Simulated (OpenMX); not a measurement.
# CaMn2P2 (P-3m1) in OpenMX: reference runs

Aim: a first look at CaMn2P2 with PBE, on the cell as given and on a disturbed one.

All numbers are computed with OpenMX 3.8.5; they aren't measurements. Logs are shortened: lines on timing, memory, paths and dates and some standing lists are left out, and cuts for length are marked.

## (1) The crystal as given

It takes space group P-3m1 (No. 164, trigonal). The conventional cell has a = 3.795 Å, b = 3.795 Å, c = 6.782 Å, α = 90.00°, β = 90.00°, γ = 120.00°. Around Mn (site symmetry 3m) lie 4 P at 2.27 to 2.30 Å. Around Ca (site symmetry -3m) lie 6 P at 2.91 Å. P (site symmetry 3m) is surrounded by 4 Mn at 2.27 to 2.30 Å.

The cell is a database's computed one.

## (2) Single point, PBE, collinear spin, ferromagnetic start

The input, CaMn2P2.dat:

```
System.CurrrentDirectory             ./
System.Name                          CaMn2P2
DATA.PATH                            ./DFT_DATA13
level.of.stdout                      1
level.of.fileout                     1
Species.Number                       3
<Definition.of.Atomic.Species
  Mn  Mn6.0-s3p2d2           Mn_PBE13
  Ca  Ca9.0-s3p2d1           Ca_PBE13
  P   P7.0-s2p2d1f1          P_PBE13
Definition.of.Atomic.Species>

Atoms.Number                         5
Atoms.SpeciesAndCoordinates.Unit     FRAC
<Atoms.SpeciesAndCoordinates
    1  Mn    0.6666666667    0.3333333333    0.3833500000   9.500  5.500
    2  Mn    0.3333333333    0.6666666667    0.6166500000   9.500  5.500
    3  Ca    0.0000000000    0.0000000000    0.0000000000   5.000  5.000
    4  P     0.3333333333    0.6666666667    0.2819950000   2.500  2.500
    5  P     0.6666666667    0.3333333333    0.7180050000   2.500  2.500
Atoms.SpeciesAndCoordinates>

Atoms.UnitVectors.Unit               Ang
<Atoms.UnitVectors
     3.7945547274    0.0000000000    0.0000000000
    -1.8972773637    3.2861807900    0.0000000000
     0.0000000000    0.0000000000    6.7817440000
Atoms.UnitVectors>

scf.XcType                           GGA-PBE
scf.SpinPolarization                 on
scf.ElectronicTemperature            580.226
scf.energycutoff                     400.0
scf.maxIter                          160
scf.EigenvalueSolver                 band
scf.Kgrid                            9 9 5
scf.Mixing.Type                      rmm-diisk
scf.Init.Mixing.Weight               0.01
scf.Min.Mixing.Weight                0.001
scf.Max.Mixing.Weight                0.2
scf.Mixing.History                   40
scf.Mixing.StartPulay                15
scf.criterion                        1.0e-8
scf.stress.tensor                    on
MD.Type                              nomd
```

Potentials or basis: OpenMX 2013 PBE set, Mn6.0-s3p2d2, Ca9.0-s3p2d1, P7.0-s2p2d1f1, grid cutoff 400 Ry.

On the command line:

```bash
openmx CaMn2P2.dat -nt 1 > CaMn2P2.std
```

CaMn2P2.out:

```text
Required cutoff energy (Ryd) for 3D-grids = 400.0000
      Used cutoff energy (Ryd) for 3D-grids = 409.4861, 409.4861, 394.2660
  Num. of grids of a-, b-, and c-axes = 40, 40, 81

  Num.Grid1.    40
  Num.Grid2.    40
  Num.Grid3.    81

  Cell_Volume =    570.676741214048 (Bohr^3)
  GridVol     =      0.004403369917 (Bohr^3)
  Cell vectors (bohr) of the grid cell (gtv)
    gtv_a =  0.179266717086,  0.000000000000,  0.000000000000
    gtv_b = -0.089633358543,  0.155249531051,  0.000000000000
    gtv_c =  0.000000000000,  0.000000000000,  0.158217751663
    |gtv_a| =  0.179266717086
    |gtv_b| =  0.179266717087
    |gtv_c| =  0.158217751663

***********************************************************

***********************************************************
                  SCF history at MD= 1
***********************************************************

   SCF=   1  NormRD=  1.000000000000  Uele= -55.679763095942
   SCF=   2  NormRD=  5.812879802790  Uele= -55.674667617108
   SCF=   3  NormRD=  5.809286781829  Uele= -55.674225532544
   SCF=   4  NormRD=  5.090735533473  Uele= -55.585100143611
   SCF=   5  NormRD=  4.492406371537  Uele= -55.495166793118
   SCF=   6  NormRD=  4.002183548302  Uele= -55.433072472343
   SCF=   7  NormRD=  3.595190001902  Uele= -55.385758318967
   SCF=   8  NormRD=  3.247401078163  Uele= -55.349847611558
   SCF=   9  NormRD=  2.944171696074  Uele= -55.322191720305
   SCF=  10  NormRD=  2.676591684202  Uele= -55.301060363250
[... 12 lines left out ...]
   SCF=  23  NormRD=  0.006330384004  Uele= -55.246759008312
   SCF=  24  NormRD=  0.002403615027  Uele= -55.248473933926
   SCF=  25  NormRD=  0.001239008324  Uele= -55.247925075092
   SCF=  26  NormRD=  0.002003080686  Uele= -55.248021776792
   SCF=  27  NormRD=  0.000321703994  Uele= -55.248070615053
   SCF=  28  NormRD=  0.000083295986  Uele= -55.248110274871
   SCF=  29  NormRD=  0.000031257529  Uele= -55.248100229818
   SCF=  30  NormRD=  0.000020309088  Uele= -55.248103326206
   SCF=  31  NormRD=  0.000014652836  Uele= -55.248103881328
   SCF=  32  NormRD=  0.000006409914  Uele= -55.248103883384

***********************************************************
        Total energy (Hartree) at MD = 1
***********************************************************

  Uele.        -55.248103883384

  Ukin.        128.672509052507
  UH0.       -2543.262281615141
  UH1.           0.013557827174
  Una.        -137.529592956824
  Unl.          -4.522038563177
  Uxc0.        -19.432979694783
  Uxc1.        -16.131501646205
  Ucore.      2331.072247754860
  Uhub.          0.000000000000
  Ucs.           0.000000000000
  Uzs.           0.000000000000
  Uzo.           0.000000000000
  Uef.           0.000000000000
  UvdW           0.000000000000
  Utot.       -261.120079841588

  Note:
[... 19 lines left out ...]
  (see also PRB 72, 045121(2005) for the energy contributions)

  Chemical potential (Hartree)      -0.222225352848

***********************************************************
           Eigenvalues (Hartree) of SCF KS-eq.
***********************************************************

   Chemical Potential (Hatree) =  -0.22222535284804
   Number of States            =  50.00000000000006
   Eigenvalues
              Up-spin           Down-spin

   kloop=0
   k1=  -0.44444 k2=  -0.44445 k3=  -0.40000

    1   -3.16718626353712  -3.08086846886630
    2   -3.16695463889788  -3.08060736427601
    3   -2.02541812745305  -1.94048579654541
    4   -2.02500012000213  -1.94017678526590
    5   -2.02393058259758  -1.93737750463084
    6   -2.02222946737573  -1.93520700582298
[... 27 lines left out ...]
   34   -0.03166448470925  -0.02366202589479
   35   -0.01500055267342  -0.00615098596816
   [... 57 higher levels ...]
[... 9 lines left out ...]
    6   -2.02220666899409  -1.93521554298365
[... 27 lines left out ...]
   34   -0.02916503120997  -0.02372775490485
   35   -0.01532552534712  -0.00888877587318
   [... 57 higher levels ...]

   [... 200 further k-points ...]

   kloop=202
   k1=   0.00000 k2=  -0.00000 k3=   0.00000

    1   -3.16720288144438  -3.08091582744354
    2   -3.16653314808630  -3.08015117491228
    3   -2.02523844186012  -1.94060654351844
    4   -2.02518194590125  -1.93809260360572
    5   -2.02271368084028  -1.93711422507734
    6   -2.02265627104551  -1.93709212238846
[... 27 lines left out ...]
   34   -0.06572179153053  -0.06261183475431
   35   -0.06079045193939  -0.04212596196765
   [... 57 higher levels ...]

***********************************************************
                   Mulliken populations
***********************************************************

  Total spin moment (muB)   4.033264040

                    Up spin      Down spin     Sum           Diff
      1   Mn      8.420229571  6.226754042  14.646983613   2.193475528
      2   Mn      8.420227196  6.226753563  14.646980759   2.193473634
      3   Ca      4.808287487  4.804960038   9.613247525   0.003327448
      4    P      2.683944121  2.862450373   5.546394494  -0.178506252
      5    P      2.683943645  2.862449964   5.546393608  -0.178506319

 Sum of MulP: up   =    27.01663 down          =    22.98337
              total=    50.00000 ideal(neutral)=    50.00000

  Decomposed Mulliken populations

    1   Mn          Up spin      Down spin     Sum           Diff
            multiple
  s           0    1.002449365  1.000069830   2.002519195   0.002379535
   sum over m      1.002449365  1.000069830   2.002519195   0.002379535
  s           1    0.185538898  0.166142107   0.351681006   0.019396791
   sum over m      0.185538898  0.166142107   0.351681006   0.019396791
  s           2   -0.002897491 -0.003140390  -0.006037881   0.000242899
   sum over m     -0.002897491 -0.003140390  -0.006037881   0.000242899
   sum over m+mul  1.185090772  1.163071547   2.348162320   0.022019225
  px          0    0.997839247  0.999858151   1.997697398  -0.002018904
  py          0    0.997858447  0.999860497   1.997718945  -0.002002050
  pz          0    0.998312094  1.000147850   1.998459944  -0.001835755
   sum over m      2.994009789  2.999866498   5.993876287  -0.005856710
  px          1    0.092098282  0.070017928   0.162116210   0.022080355
  py          1    0.092222207  0.070119359   0.162341567   0.022102848
  pz          1    0.093995502  0.075275678   0.169271180   0.018719825
   sum over m      0.278315992  0.215412964   0.493728956   0.062903028
   sum over m+mul  3.272325781  3.215279463   6.487605243   0.057046318
  d3z^2-r^2   0    0.783283184  0.270674506   1.053957690   0.512608677
  dx^2-y^2    0    0.814007162  0.278366102   1.092373264   0.535641060
  dxy         0    0.814125236  0.280386776   1.094512012   0.533738460
  dxz         0    0.752971923  0.466099875   1.219071799   0.286872048
  dyz         0    0.752882392  0.466529658   1.219412050   0.286352734
   sum over m      3.917269897  1.762056918   5.679326815   2.155212979
  d3z^2-r^2   1    0.005504632  0.013547815   0.019052447  -0.008043183
  dx^2-y^2    1    0.009396031  0.016552520   0.025948550  -0.007156489
  dxy         1    0.009515250  0.016729006   0.026244256  -0.007213756
  dxz         1    0.010553874  0.019760642   0.030314517  -0.009206768
  dyz         1    0.010573333  0.019756131   0.030329465  -0.009182798
   sum over m      0.045543121  0.086346115   0.131889235  -0.040802994
   sum over m+mul  3.962813018  1.848403033   5.811216050   2.114409985
[... 59 lines left out ...]
    4    P          Up spin      Down spin     Sum           Diff
            multiple
  s           0    0.814347905  0.824475615   1.638823520  -0.010127709
   sum over m      0.814347905  0.824475615   1.638823520  -0.010127709
  s           1   -0.003429213 -0.003852260  -0.007281473   0.000423047
   sum over m     -0.003429213 -0.003852260  -0.007281473   0.000423047
   sum over m+mul  0.810918692  0.820623355   1.631542048  -0.009704663
  px          0    0.539631025  0.611279612   1.150910636  -0.071648587
  py          0    0.539629092  0.611432205   1.151061297  -0.071803113
  pz          0    0.546931797  0.591857822   1.138789619  -0.044926024
   sum over m      1.626191914  1.814569639   3.440761553  -0.188377725
  px          1    0.003016130  0.007489619   0.010505749  -0.004473489
  py          1    0.003025546  0.007502189   0.010527735  -0.004476643
  pz          1    0.005838700  0.006172726   0.012011425  -0.000334026
   sum over m      0.011880376  0.021164534   0.033044909  -0.009284158
   sum over m+mul  1.638072289  1.835734172   3.473806462  -0.197661883
  d3z^2-r^2   0    0.031486187  0.014935915   0.046422102   0.016550272
  dx^2-y^2    0    0.040979143  0.028972932   0.069952075   0.012006211
  dxy         0    0.040967074  0.029002208   0.069969282   0.011964866
  dxz         0    0.038268970  0.045349527   0.083618497  -0.007080557
  dyz         0    0.038254918  0.045328439   0.083583357  -0.007073521
   sum over m      0.189956292  0.163589022   0.353545314   0.026367271
   sum over m+mul  0.189956292  0.163589022   0.353545314   0.026367271
  f5z^2-3r^2  0    0.007709192  0.007455732   0.015164924   0.000253460
  f5xz^2-xr^2 0    0.004643654  0.005788688   0.010432342  -0.001145033
  f5yz^2-yr^2 0    0.004634462  0.005787497   0.010421959  -0.001153035
  fzx^2-zy^2  0    0.006423807  0.007240882   0.013664688  -0.000817075
  fxyz        0    0.006423908  0.007243284   0.013667192  -0.000819376
  fx^3-3*xy^2 0    0.009680416  0.003596026   0.013276441   0.006084390
  f3yx^2-y^3  0    0.005481408  0.005391716   0.010873123   0.000089692
   sum over m      0.044996847  0.042503824   0.087500671   0.002493023
   sum over m+mul  0.044996847  0.042503824   0.087500671   0.002493023

    5    P          Up spin      Down spin     Sum           Diff
            multiple
  s           0    0.814347868  0.824475577   1.638823446  -0.010127709
   sum over m      0.814347868  0.824475577   1.638823446  -0.010127709
  s           1   -0.003429215 -0.003852260  -0.007281475   0.000423045
   sum over m     -0.003429215 -0.003852260  -0.007281475   0.000423045
   sum over m+mul  0.810918654  0.820623317   1.631541971  -0.009704664
  px          0    0.539630977  0.611279526   1.150910503  -0.071648549
  py          0    0.539629044  0.611432119   1.151061164  -0.071803075
  pz          0    0.546931528  0.591857751   1.138789279  -0.044926224
   sum over m      1.626191549  1.814569397   3.440760946  -0.188377848
  px          1    0.003016136  0.007489615   0.010505751  -0.004473479
  py          1    0.003025552  0.007502185   0.010527736  -0.004476633
  pz          1    0.005838694  0.006172721   0.012011415  -0.000334027
   sum over m      0.011880381  0.021164521   0.033044902  -0.009284139
   sum over m+mul  1.638071930  1.835733917   3.473805847  -0.197661987
  d3z^2-r^2   0    0.031486166  0.014935909   0.046422075   0.016550257
  dx^2-y^2    0    0.040979136  0.028972906   0.069952042   0.012006230
  dxy         0    0.040967067  0.029002182   0.069969249   0.011964884
  dxz         0    0.038268962  0.045349508   0.083618471  -0.007080546
  dyz         0    0.038254910  0.045328420   0.083583330  -0.007073510
   sum over m      0.189956241  0.163588926   0.353545166   0.026367315
   sum over m+mul  0.189956241  0.163588926   0.353545166   0.026367315
  f5z^2-3r^2  0    0.007709186  0.007455729   0.015164916   0.000253457
  f5xz^2-xr^2 0    0.004643652  0.005788686   0.010432338  -0.001145034
  f5yz^2-yr^2 0    0.004634460  0.005787495   0.010421955  -0.001153035
  fzx^2-zy^2  0    0.006423804  0.007240877   0.013664680  -0.000817073
  fxyz        0    0.006423905  0.007243279   0.013667184  -0.000819374
  fx^3-3*xy^2 0    0.009680408  0.003596024   0.013276432   0.006084385
  f3yx^2-y^3  0    0.005481405  0.005391714   0.010873119   0.000089691
   sum over m      0.044996821  0.042503804   0.087500624   0.002493017
   sum over m+mul  0.044996821  0.042503804   0.087500624   0.002493017

***********************************************************
       xyz-coordinates (Ang) and forces (Hartree/Bohr)
***********************************************************

<coordinates.forces
  5
    1    Mn     1.89728   1.09539   2.59978   0.000167297580 -0.000673253624 -0.003022685316
    2    Mn    -0.00000   2.19079   4.18196  -0.000167297261  0.000673253608  0.003022718178
    3    Ca     0.00000   0.00000   0.00000   0.000000000097 -0.000000000050  0.000000062421
    4     P    -0.00000   2.19079   1.91242  -0.000106641580  0.000148424009 -0.006556332645
    5     P     1.89728   1.09539   4.86933   0.000106641302 -0.000148424022  0.006556304173
coordinates.forces>

***********************************************************
       Fractional coordinates of the final structure
***********************************************************

     1     Mn     0.66666666670000   0.33333333330000   0.38335000000000
     2     Mn     0.33333333330000   0.66666666670000   0.61665000000000
     3     Ca     0.00000000000000   0.00000000000000   0.00000000000000
     4      P     0.33333333330000   0.66666666670000   0.28199500000000
     5      P     0.66666666670000   0.33333333330000   0.71800500000000
```

It took 10 min on 1 thread of Arm Neoverse V2, shared host; peak memory 1.8 GiB.

Results:

```yaml
Free_energy: -7105.4649 eV
Pressure: 1.4 GPa
Largest_force: 0.337 eV/Å
Band_gap_on_the_k_mesh: none (metal or under the smearing width)
Net_moment: 4.03 μB per cell
Site_moments: Mn +2.19; Ca +0.00; P -0.18 μB
Mulliken_charges: Mn +0.35; Ca +0.39; P -0.55 e
```

Forces in eV/Å, atoms in the order of the input:
```
Mn   0.009 -0.035 -0.155
Mn  -0.009  0.035  0.155
Ca   0.000  0.000  0.000
P   -0.005  0.008 -0.337
P    0.005 -0.008  0.337
```

Caveat: Mulliken charges move with the basis; the basis of atomic orbitals isn't converged, which shifts pressures, moduli and gaps; only a ferromagnetic start was run, and an antiferromagnetic order may lie lower in energy.

[end of part 1 of 2]
